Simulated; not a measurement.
Trial structures of SiRu2: starts and ends

All numbers below come from DFT PBE, scalar-relativistic, plane waves, PAW. All cells share a 420 eV cutoff and Γ-centred k meshes spaced at most about 0.3 Å⁻¹ (about 0.25 or finer for metals, 2π included). No spin polarisation in the final relaxations.

Each guess was relaxed in cell and atoms at zero pressure, within the symmetry of its start. These are static total energies at zero pressure. Coordination counts Si atoms around Ru (those within 1.25 times the shortest such distance or 1.15 times the sum of covalent radii; a plus sign parts nearer from farther groups; a slash parts the counts of unlike sites).

```csv
guess,made from,start group,V start (Å³/atom),end group,V end (Å³/atom),coordination at the end,gap on mesh (eV),E over the lowest end (meV/atom)
1,random cell,P-6m2,16.4,?,?,?,?,?
2,a Materials Project cell,Pnma,13.0,Pnma,13.3,Ru 3+2/4+1,0,0
3,random cell,F-43m,15.2,F-43m,15.8,Ru 4/6,0,405
4,random cell,P4_2/mcm,16.6,P4_2/mcm,15.9,Ru 2,0,1001
```

Guess 1 as it starts:

```
Si Ru
1.0
     3.31070    0.00000    0.00000
    -1.65535    2.86715    0.00000
     0.00000    0.00000    5.19668
Si Ru
1 2
Direct
  0.66667 0.33333 0.50000
  0.33333 0.66667 0.20568
  0.33333 0.66667 0.79432
```

Q: Fill in the missing row: what does this guess relax into, and where does it rank?

A: It ends in space group P-6m2 (No. 187), with a = 2.829 Å, c = 6.107 Å, 14.1 Å³/atom and no gap. It lies 0.37 eV/atom over the lowest end, above guess 2 and below guess 3. Counting Si atoms around Ru, this end has Ru 3 and the lowest (guess 2) has Ru 3+2/4+1.

```cif
data_structure
_symmetry_space_group_name_H-M 'P-6m2'
_symmetry_Int_Tables_number 187
_cell_length_a 2.8294
_cell_length_b 2.8294
_cell_length_c 6.1074
_cell_angle_alpha 90.000
_cell_angle_beta 90.000
_cell_angle_gamma 120.000
_cell_volume 42.34
loop_
_atom_site_label
_atom_site_type_symbol
_atom_site_symmetry_multiplicity
_atom_site_Wyckoff_symbol
_atom_site_fract_x
_atom_site_fract_y
_atom_site_fract_z
_atom_site_occupancy
Si1 Si 1 f 0.66667 0.33333 0.50000 1
Ru1 Ru 2 h 0.33333 0.66667 0.20927 1
```

Formation energies are uncorrected and refer to the elements' standard structures at the same level.

Q: Is the lowest end bound against the elements?

A: Yes: its formation energy is −0.39 eV/atom. A negative formation energy is needed for stability but isn't enough: competing phases decide.

With atoms moved at random, F-43m came back. Other cells relaxed within their symmetry can be saddle points. Some structure types and database cells were kept out of the candidates from the start, so a known form may be missing.

Cost: 4 of the runs behind this (PBE cell relaxation; inputs of 3 to 12 atoms) took 45 s to 8.3 min of wall time each, on one thread of Intel Xeon Platinum 8488C (Sapphire Rapids). Launch command: `dft run input.yaml --threads 1 --pin off --max-ram 2560MiB --backend cpu --events-out ev --progress --plain --runs-dir out`. The hosts were shared with other jobs. The program was a development build.
